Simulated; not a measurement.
# CuO (P-1): notebook

One crystal, CuO, is run at these levels: PBE, PBEsol, RPBE; tasks: density of states, phonons, single point, equation of state, band structure.

All numbers are computed with an electronic-structure code; they aren't measurements. Logs are shortened: lines on timing, memory, paths and dates and some standing lists are left out, and cuts for length are marked.

## 1. The crystal as given

The typed cell holds 4 atoms: a = 2.880 Å, b = 2.880 Å, c = 5.176 Å, α = 89.81°, β = 89.81°, γ = 89.22°.

The cell comes from a database or a generator and needn't be the stable form of this composition.

## 2. Density of states, PBE

Contents of input.yaml:

```yaml
crystal:
  lattice:
    - [2.8795009639, 0.0, 0.0]
    - [0.039072758, 2.8792794796, 0.0]
    - [0.0174953863, 0.0172449008, 5.1763391994]
  atoms:
    - { symbol: Cu, position: [0.0, 0.5, 0.0] }
    - { symbol: Cu, position: [0.5, 0.0, 0.5] }
    - { symbol: O, position: [0.99842397, 0.00167178, 0.7498871] }
    - { symbol: O, position: [0.00157603, 0.99832822, 0.2501129] }
hamiltonian:
  xc: pbe
  pseudopotentials: { kind: paw }
kpoints:
  mp_grid: { grid: [9, 9, 5] }
scf:
  occupations: { method: fermi_dirac, width: 0.05 }
  n_extra_bands: 10
output:
  forces: true
  stress: true
  eigenvalues: true
  dos: { projected: false, de: 0.05, nscf_kmesh: { grid: [14, 14, 8] } }
```

Potentials or basis: built-in PAW.

Launch:

```console
$ dft run input.yaml --threads 2 --pin off --max-ram 5632MiB --backend cpu --events-out ev --progress --plain --runs-dir out
```

The log of the run:

```text
Warning: RAYON_NUM_THREADS=2 ignored (pool sized by the plan → 2); use --threads N
scf.n_extra_bands = 10 over 25 filled bands (N_el = 50.0): the run solves 35 bands
Engine: dft, aarch64-unknown-linux-gnu
Pseudopotentials: kind: paw
Pseudopotential: Cu, paw, valence charge 19, recommended cutoff 420 eV (normal), Cu.paw
Pseudopotential: O, paw, valence charge 6, recommended cutoff 420 eV (normal), O.paw
Functional definition: PBE
  parameter kappa = 0.804
  parameter beta = 0.06672455060314922
  exchange = pbe_x(kappa = kappa, mu = beta*pi^2/3)
  correlation = pbe_c(beta = beta)
Crystal: 4 atoms, lattice volume = 42.916 Å³
Basis set: ecut = 420 eV, 827 PW (Γ), exchange–correlation on 40×40×72 points (8 copies of the dense FFT grid, shifted against one another)
Bands: 35, of which v1, the nominal top of the filled ones, is band 25 counted from 1 (24 counted from 0)
Symmetry: 2 space group operations
Space group: P-1 (ITA 2), of the structure as read, at distance tolerance 3.5e-5 Å
k-points: 203 of 405
Non-local potential: Cu, projectors of the file, l = 0: 3, l = 1: 2, l = 2: 3, l = 3: 1
Non-local potential: O, projectors of the file, l = 0: 2, l = 1: 2, l = 2: 1
PAW form: soft (Blöchl's): semilocal exchange-correlation on the pseudo side does not see the compensation charge
PAW one-centre angular grid: Cu, 590 points (default); XC on 64 Gauss nodes
PAW one-centre angular grid: O, 110 points (default); XC on 64 Gauss nodes
Initial density: superposition of atomic densities (neutral atoms: chi_scale 0, normalization atom), corrected by the library's trained network
Initial wavefunctions: pseudopotential atomic-orbital guess
Functional: x = pbe(κ = 0.804, μ = 0.2195149727645171), c = pbe(β = 0.06672455060314922)
SCF iter   1: F=—  HF=-14382.535274 eV  |F-HF|=—  |Δ(HF+E_count)|=         —  Δρ=5.75e-3  dr2=4.60e-3  ethr=1.77e-3  ⟨swp⟩=5.4  Hψ=27185  notcnv=0  defer=43
preconditioner: auto → LDOS  [metal: Δε(μ)=0.049 eV  Ē_g=15.594 eV  σ=0.050 eV  W_gap=0.24  n_scr=16 (ndim 8)  ℏωp=33.1 eV  f_vac=0.037  D(μ)=2.27/eV (n_scr^D=18)  β→1.0]
SCF iter   2: F=—  HF=-14382.534853 eV  |F-HF|=—  |Δ(HF+E_count)|=   4.21e-4  Δρ=1.38e-3  dr2=2.79e-4  ethr=9.21e-6  ⟨swp⟩=2.0  Hψ=11980  notcnv=0  defer=342
SCF iter   3: F=—  HF=-14382.534807 eV  |F-HF|=—  |Δ(HF+E_count)|=   4.63e-5  Δρ=4.96e-4  dr2=8.39e-5  ethr=5.58e-7  ⟨swp⟩=2.0  Hψ=7403  notcnv=0  defer=342
SCF iter   4: F=—  HF=-14382.534650 eV  |F-HF|=—  |Δ(HF+E_count)|=   1.57e-4  Δρ=1.25e-4  dr2=3.82e-6  ethr=1.68e-7  ⟨swp⟩=2.4  Hψ=8656  notcnv=0  defer=342
SCF iter   5: F=—  HF=-14382.534650 eV  |F-HF|=—  |Δ(HF+E_count)|=   7.48e-7  Δρ=1.72e-4  dr2=6.76e-6  ethr=7.64e-9  ⟨swp⟩=2.0  Hψ=11604  notcnv=0  defer=342
SCF iter   6: F=—  HF=-14382.534649 eV  |F-HF|=—  |Δ(HF+E_count)|=   1.73e-6  Δρ=2.97e-5  dr2=2.43e-7  ethr=7.64e-9  ⟨swp⟩=2.0  Hψ=9499  notcnv=0  defer=342
SCF iter   7: F=-14382.534649 eV  HF=-14382.534649 eV  |F-HF|=2.33e-8  |Δ(HF+E_count)|=   3.11e-8  Δρ=8.75e-6  dr2=2.10e-8  ethr=2.00e-10  ⟨swp⟩=7.5  Hψ=28701  notcnv=0
SCF 1 converged in 7 iterations: F = -14382.534649 eV  dr2 = 2.10e-8
NSCF: frozen V_eff on 788 k-points
SCF converged after 7 iterations
Free energy (F): -14382.534649 eV
Harris-Foulkes:  -14382.534649 eV  (|F-HF|=2.33e-8)
Internal energy: -14382.515318 eV  (E = F + TS)
E sigma→0 (E₀):  -14382.524983 eV
Entropy (-TS):   -0.019330 eV (-4.833 meV/atom)
Fermi energy:    11.438599 eV
--- Per-component energies (eV) ---
  E_band       = -903.809384
  E_kinetic    = 943.088390
  E_local      = -10027.922552  (includes V_loc(G=0)·N_el)
  E_nonlocal   = 875.602872
  E_hartree    = 4343.297827
  E_xc         = -324.115014
  E_vxc        = -416.062556  (∫ρ·V_xc dr)
  E_paw        = -3636.774215  (= ΣΔE_a)
  E_vpaw       = -965.100660  (= ΣTr[D̂ρ^β])
  E_aug_tail   = 0.005570  (compensation charges beyond the density's cutoff)
  E_ewald      = -6555.698196
  E_smearing   = -0.019330  (= −TS)
  E_closure    = -0.000000  (closes the sum)
  Σ components = -14382.534649   (vs F -14382.534649, Δ=0.00e0)
--- Forces (eV/Å), atoms counted from 1 ---
  atom   1  Cu     0.00000000     0.00000000     0.00000000
  atom   2  Cu     0.00000000     0.00000000     0.00000000
  atom   3  O      0.00333341    -0.00484237     0.00991587
  atom   4  O     -0.00333341     0.00484237    -0.00991587
  max |Σ_I F_I| component: 0.00e0 eV/Å
--- Stress (GPa, compression-positive) ---
        6.465832      -0.047189       0.001372
       -0.047189       6.419001       0.015078
        0.001371       0.015078       4.579650
  P = ⅓ Tr σ = 5.8215 GPa (58.215 kbar)
--- Band table (eV; the first three rows and the last of 203) ---
  k-point 0: bands = ["-101.3645", "-101.3606", "-58.8583", "-58.8539", "-58.8211", "-58.8136", "-58.5243", "-58.5217", "-8.6172", "-7.3023", "3.0211", "5.8634", "5.8911", "7.5568", "7.9453", "7.9498", "7.9919", "8.2899", "8.6518", "8.9734", "8.9840", "9.0203", "9.1033", "9.3908", "12.1051", "12.1386", "12.9159", "17.6083", "18.7633", "25.0844", "26.1810", "26.2052", "26.4806", "27.1215", "27.6819"]
  k-point 1: bands = ["-101.3645", "-101.3606", "-58.8583", "-58.8539", "-58.8207", "-58.8141", "-58.5243", "-58.5217", "-8.5116", "-7.4541", "3.4087", "5.8839", "5.9075", "7.3045", "7.7229", "7.7379", "7.7433", "7.9892", "8.8726", "9.0282", "9.0952", "9.2914", "9.3086", "9.3104", "11.9381", "11.9683", "13.4279", "16.6886", "19.9986", "25.1970", "25.7253", "26.4013", "26.4082", "26.8941", "27.6313"]
  k-point 2: bands = ["-101.3645", "-101.3607", "-58.8583", "-58.8539", "-58.8198", "-58.8151", "-58.5243", "-58.5217", "-8.2193", "-7.8191", "4.4546", "5.8866", "5.9226", "5.9341", "7.5025", "7.5032", "7.8269", "7.9484", "8.9810", "9.0489", "9.0740", "9.1200", "9.7851", "9.7943", "11.6083", "11.6241", "14.4585", "15.5564", "21.9503", "24.0249", "25.5502", "26.1615", "26.8426", "26.8792", "27.4657"]
  k-point 202: bands = ["-101.3636", "-101.3599", "-58.8727", "-58.8548", "-58.8178", "-58.8141", "-58.5336", "-58.5248", "-7.8507", "-7.1648", "4.3010", "4.4359", "5.5770", "5.8912", "6.9838", "7.2477", "8.2705", "8.7166", "8.7650", "8.9565", "9.1263", "9.3638", "9.5567", "9.8631", "11.3278", "11.9160", "15.3882", "17.0349", "19.2080", "22.1138", "23.0289", "25.5413", "25.6897", "28.4017", "28.8710"]
```

It took 15 s on 2 threads of Arm Neoverse V2, shared host; peak memory 0.7 GiB.

Results:

```
Free energy                          : -14382.5346 eV
Pressure                             : 5.8 GPa
Largest force                        : 0.012 eV/Å
Band gap on the k mesh               : none (metal or under the smearing width)
Density of states at the Fermi level : 2.34 states/eV per cell
```

Forces on the atoms (eV/Å):
```
Cu   0.000  0.000  0.000
Cu   0.000  0.000  0.000
O    0.003 -0.005  0.010
O   -0.003  0.005 -0.010
```

Stress tensor (GPa, compression positive):
```
 6.47 -0.05  0.00
-0.05  6.42  0.02
 0.00  0.02  4.58
```

States per cell in windows of 1 eV (zero at the Fermi level; states under -8 eV left out):
```tsv
from (eV)	total
-8.0	1.20
-7.0	3.05
-6.0	4.39
-5.0	2.56
-4.0	2.76
-3.0	10.99
-2.0	3.15
-1.0	1.92
0.0	1.88
1.0	0.04
2.0	0.21
3.0	0.90
4.0	1.21
5.0	1.57
6.0	0.10
7.0	0.23
```

Caveat: the pressure holds a Pulay correction of +0.7 GPa for the finite cutoff; the run has no spin polarisation; semilocal functionals often make such compounds metallic where correlation or magnetic order opens a gap, which also shifts bond lengths. With open d or f shells a metallic result of PBE can be an artefact of self-interaction; +U or a hybrid may open a gap.

## 3. Phonons, PBEsol

input.yaml: that of step 2 with these lines changed.

```diff
@@ -11,13 +11,9 @@
 hamiltonian:
-  xc: pbe
+  xc: pbesol
   pseudopotentials: { kind: paw }
 kpoints:
-  mp_grid: { grid: [9, 9, 5] }
+  mp_grid: { grid: [8, 8, 5] }
 scf:
   occupations: { method: fermi_dirac, width: 0.05 }
-  n_extra_bands: 10
-output:
-  forces: true
-  stress: true
-  eigenvalues: true
-  dos: { projected: false, de: 0.05, nscf_kmesh: { grid: [14, 14, 8] } }
+phonons:
+  method: dfpt
```

Potentials or basis: built-in PAW.

Launch:

```console
$ dft run input.yaml --threads 2 --pin off --max-ram 5632MiB --backend cpu --events-out ev --progress --plain --runs-dir out
```

The log of the run:

```text
Warning: RAYON_NUM_THREADS=2 ignored (pool sized by the plan → 2); use --threads N
Engine: dft, aarch64-unknown-linux-gnu
Pseudopotentials: kind: paw
Pseudopotential: Cu, paw, valence charge 19, recommended cutoff 420 eV (normal), Cu.paw
Pseudopotential: O, paw, valence charge 6, recommended cutoff 420 eV (normal), O.paw
Functional definition: PBEsol
  exchange = pbesol_x
  correlation = pbesol_c
Crystal: 4 atoms, lattice volume = 42.916 Å³
Basis set: ecut = 420 eV, 827 PW (Γ), exchange–correlation on 40×40×72 points (8 copies of the dense FFT grid, shifted against one another)
Bands: 30, of which v1, the nominal top of the filled ones, is band 25 counted from 1 (24 counted from 0)
Symmetry: 2 space group operations
k-points: 162 of 320 (irreducible under 1 space group operation, time reversal used)
Non-local potential: Cu, projectors of the file, l = 0: 3, l = 1: 2, l = 2: 3, l = 3: 1
Non-local potential: O, projectors of the file, l = 0: 2, l = 1: 2, l = 2: 1
PAW form: soft (Blöchl's): semilocal exchange-correlation on the pseudo side does not see the compensation charge
PAW frozen core: Cu, regenerated for the run's functional, and the local potential with it (the file was generated under x = pbe(κ = 0.804, μ = 0.2195149727645171), c = pbe(β = 0.06672455060314922))
PAW frozen core: O, regenerated for the run's functional, and the local potential with it (the file was generated under x = pbe(κ = 0.804, μ = 0.2195149727645171), c = pbe(β = 0.06672455060314922))
PAW one-centre angular grid: Cu, 590 points (default); XC on 64 Gauss nodes
PAW one-centre angular grid: O, 110 points (default); XC on 64 Gauss nodes
Initial density: superposition of atomic densities (neutral atoms: chi_scale 0, normalization atom), corrected by the library's trained network
Initial wavefunctions: pseudopotential atomic-orbital guess
Functional: x = pbesol(κ = 0.804, μ = 0.12345679012345678), c = pbesol(β = 0.046)
SCF iter   1: F=—  HF=-14296.586723 eV  |F-HF|=—  |Δ(HF+E_count)|=         —  Δρ=1.90e-2  dr2=1.06e-1  ethr=1.77e-3  ⟨swp⟩=5.6  Hψ=17369  notcnv=0
preconditioner: auto → LDOS  [metal: Δε(μ)=0.061 eV  Ē_g=11.219 eV  σ=0.050 eV  W_gap=0.29  n_scr=16 (ndim 8)  ℏωp=33.1 eV  f_vac=0.037  D(μ)=1.98/eV (n_scr^D=16)  β→1.0]
SCF iter   2: F=—  HF=-14296.619311 eV  |F-HF|=—  |Δ(HF+E_count)|=   3.26e-2  Δρ=2.87e-2  dr2=1.85e-1  ethr=2.11e-4  ⟨swp⟩=2.4  Hψ=11126  notcnv=0  recentre
SCF iter   3: F=—  HF=-14296.555291 eV  |F-HF|=—  |Δ(HF+E_count)|=   6.40e-2  Δρ=3.64e-3  dr2=4.67e-3  ethr=2.11e-4  ⟨swp⟩=2.3  Hψ=9450  notcnv=0
SCF iter   4: F=—  HF=-14296.554155 eV  |F-HF|=—  |Δ(HF+E_count)|=   1.14e-3  Δρ=1.69e-3  dr2=8.22e-4  ethr=9.35e-6  ⟨swp⟩=2.2  Hψ=8078  notcnv=0
SCF iter   5: F=—  HF=-14296.554030 eV  |F-HF|=—  |Δ(HF+E_count)|=   1.25e-4  Δρ=4.02e-4  dr2=4.44e-5  ethr=1.64e-6  ⟨swp⟩=2.2  Hψ=6696  notcnv=0
SCF iter   6: F=—  HF=-14296.554026 eV  |F-HF|=—  |Δ(HF+E_count)|=   3.89e-6  Δρ=9.29e-5  dr2=2.23e-6  ethr=8.88e-8  ⟨swp⟩=2.0  Hψ=6194  notcnv=0
SCF iter   7: F=—  HF=-14296.554026 eV  |F-HF|=—  |Δ(HF+E_count)|=   3.85e-7  Δρ=3.09e-5  dr2=2.51e-7  ethr=4.45e-9  ⟨swp⟩=2.3  Hψ=7459  notcnv=0
SCF iter   8: F=—  HF=-14296.554026 eV  |F-HF|=—  |Δ(HF+E_count)|=   5.47e-9  Δρ=7.41e-6  dr2=1.43e-8  ethr=5.01e-10  ⟨swp⟩=1.6  Hψ=6778  notcnv=0
SCF iter   9: F=—  HF=-14296.554026 eV  |F-HF|=—  |Δ(HF+E_count)|=  4.62e-10  Δρ=9.78e-7  dr2=2.54e-10  ethr=2.86e-11  ⟨swp⟩=2.3  Hψ=7366  notcnv=0
SCF iter  10: F=—  HF=-14296.554026 eV  |F-HF|=—  |Δ(HF+E_count)|=  9.09e-12  Δρ=2.89e-7  dr2=2.28e-11  ethr=1.00e-12  ⟨swp⟩=1.0  Hψ=4869  notcnv=0
SCF iter  11: F=-14296.554026 eV  HF=-14296.554026 eV  |F-HF|=5.46e-12  |Δ(HF+E_count)|=  3.64e-12  Δρ=4.71e-8  dr2=6.34e-13  ethr=1.00e-12  ⟨swp⟩=5.0  Hψ=18980  notcnv=0
SCF 1 converged in 11 iterations: F = -14296.554026 eV  dr2 = 6.34e-13
DFPT response loops at Γ: preconditioner auto → Kerker (q_TF=auto, 2.799 Å⁻¹) (partly filled bands, converged f_vac=0.032); β = 1.00, the filter's whole step (`scf.mixing.beta` (0.50) is not read by the response loops under this deck's `scf.mixing.preconditioner`; to damp them name `kerker` or `kerker_dos`, under which they read `scf.mixing.beta`, and type it under 1.00, their step now; both keys bind the ground state too); Broyden in place of MSR1
SCF converged after 11 iterations
Free energy (F): -14296.554026 eV
Harris-Foulkes:  -14296.554026 eV  (|F-HF|=5.46e-12)
Internal energy: -14296.535992 eV  (E = F + TS)
E sigma→0 (E₀):  -14296.545009 eV
Entropy (-TS):   -0.018034 eV (-4.508 meV/atom)
Fermi energy:    11.263024 eV
--- Per-component energies (eV) ---
  E_band       = -908.854326
  E_kinetic    = 941.341609
  E_local      = -10023.273448  (includes V_loc(G=0)·N_el)
  E_nonlocal   = 879.744611
  E_hartree    = 4333.830416
  E_xc         = -320.653010
  E_vxc        = -413.710218  (∫ρ·V_xc dr)
  E_paw        = -3552.316450  (= ΣΔE_a)
  E_vpaw       = -960.623248  (= ΣTr[D̂ρ^β])
  E_aug_tail   = 0.005495  (compensation charges beyond the density's cutoff)
  E_ewald      = -6555.698196
  E_core_change = 0.482980  (= ΣΔE_core)
  E_smearing   = -0.018034  (= −TS)
  E_closure    = -0.000000  (closes the sum)
  Σ components = -14296.554026   (vs F -14296.554026, Δ=0.00e0)
--- Band table (eV; the first three rows and the last of 162) ---
  k-point 0: bands = ["-101.2084", "-101.2047", "-58.8555", "-58.8511", "-58.8161", "-58.8086", "-58.5200", "-58.5174", "-8.7225", "-7.3775", "2.7815", "5.6660", "5.6941", "7.3688", "7.7688", "7.7732", "7.8165", "8.1260", "8.4772", "8.8104", "8.8211", "8.8639", "8.9480", "9.2381", "11.9387", "11.9721", "12.6823", "17.2998", "18.5420", "24.7372"]
  k-point 1: bands = ["-101.2084", "-101.2047", "-58.8555", "-58.8511", "-58.8157", "-58.8091", "-58.5200", "-58.5174", "-8.6151", "-7.5337", "3.1748", "5.6859", "5.7097", "7.1193", "7.5375", "7.5633", "7.5673", "7.8135", "8.7099", "8.8719", "8.9398", "9.1311", "9.1484", "9.1517", "11.7685", "11.7986", "13.1978", "16.4223", "19.7387", "24.8478"]
  k-point 2: bands = ["-101.2085", "-101.2047", "-58.8555", "-58.8511", "-58.8147", "-58.8101", "-58.5200", "-58.5174", "-8.3171", "-7.9081", "4.2341", "5.6827", "5.7232", "5.7349", "7.3299", "7.3306", "7.6442", "7.7706", "8.8201", "8.8928", "8.9182", "8.9606", "9.6289", "9.6383", "11.4306", "11.4466", "14.2272", "15.3131", "21.6746", "23.7388"]
  k-point 161: bands = ["-101.2069", "-101.2031", "-58.8699", "-58.8654", "-58.8117", "-58.8075", "-58.5314", "-58.5289", "-7.3020", "-7.1731", "4.9084", "4.9679", "5.5002", "5.5532", "5.6042", "5.6239", "8.1437", "8.4080", "8.9164", "8.9212", "9.1866", "9.1909", "9.9174", "9.9212", "10.4066", "11.2470", "14.5186", "15.8317", "21.7598", "21.9475"]
--- Phonons (Γ-DFPT): 9 representative perturbations + reference, on 162 of 320 k-points (Σ response iterations 32) ---
  k mesh reduced under 1 symmetry operation, with k and −k counted as one. Each operation leaves every solved perturbation unchanged. A smaller set is not used because it would not reduce the number of displacements times k-points to solve
  ASR residual: 1.259e-3 → 0.000e0 eV/Å²; symmetrization residual: 6.053e-6 eV/Å²
  ASR residual per site (eV/Å²): 1.18e-3 1.26e-3 3.14e-4 3.14e-4
  Γ frequencies (cm⁻¹): 0.00 0.00 0.00 174.47 175.26 289.68 299.59 301.32 466.63 469.43 499.90 526.83
  non-analytic LO–TO correction: not included (Born effective charges unavailable; polar crystals: no LO–TO splitting at Γ)
```

second_order_force_constants.tsv:

```text
# format = dft-second-order-force-constants/2
# a1_ang = 2.8795009639e0 0e0 0e0
[... 32 lines left out ...]
1	1	0	0	0	1	1.5157122379587094e1	-1.1314635924637384e-2	1.66216585371839e-3	-1.1314635924637384e-2	4.875917754593843e0	5.8993419475926456e-2	1.6621658537183891e-3	5.8993419475926456e-2	1.5710283400903478e1
[... 8 lines left out ...]
3	2	0	0	0	2	2.1706106927794853e0	2.0805001595420727e-2	-1.5510215692802753e-2	2.0805001595420727e-2	2.1724188092810737e0	-1.6258984565421478e-2	-1.5510215692802753e-2	-1.6258984565421478e-2	-2.2920901996449743e0
3	3	0	0	0	3	7.5057944395621e0	4.030698852841859e-2	4.1245889079172524e-2	4.0306988528418575e-2	7.460435080017606e0	5.095303805955501e-2	4.1245889079172524e-2	5.095303805955501e-2	1.4036647175633945e1
```

Wall time 80 s (2 threads of Arm Neoverse V2, shared host); peak memory 0.91 GiB.

What came out:

- Free energy: -14296.5540 eV
- Band gap on the k mesh: none (metal or under the smearing width)
- Highest phonon frequency at Γ: 527 cm⁻¹

Phonon frequencies in cm⁻¹ (negative: imaginary):
| q point | frequencies |
| --- | --- |
| (0.000, 0.000, 0.000) | 0 0 0 174 175 290 300 301 467 469 500 527 |

Caveat: the run has no spin polarisation; semilocal functionals often make such compounds metallic where correlation or magnetic order opens a gap, which also shifts bond lengths; the PAW data sets come from PBE, with cores solved anew for the run's functional, which leaves a small shift of forces and pressure. With open d or f shells a metallic result of PBEsol can be an artefact of self-interaction; +U or a hybrid may open a gap.

[end of part 1 of 2]
